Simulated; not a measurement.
**BaTiO3: what each run costs**

Cell: 5 atoms, space group Pm-3m, a = 4.008 Å, b = 4.008 Å, c = 4.008 Å, α = 90.00°, β = 90.00°, γ = 90.00°.

All runs are DFT with the program on 1 thread of Intel Xeon CPU @ 2.60GHz (Ice Lake) (x86_64; 8 cores open to the job, memory cap 3.0 GiB, no GPU), a shared host.

Q: Rank the runs by wall time, shortest first.
A. dielectric tensor by linear response, PBE, 420 eV, 5×5×5 k-points, fixed occupations
B. single point, PBE, 420 eV, 5×5×5 k-points, smearing 0.02 eV
C. core holes on 3 sites, PBE, 420 eV, 4×4×4 k-points, fixed occupations, 20 atoms

A: B (5 s, 0.48 GiB), A (8 s, 0.48 GiB), C (2.5 min, 1.1 GiB).
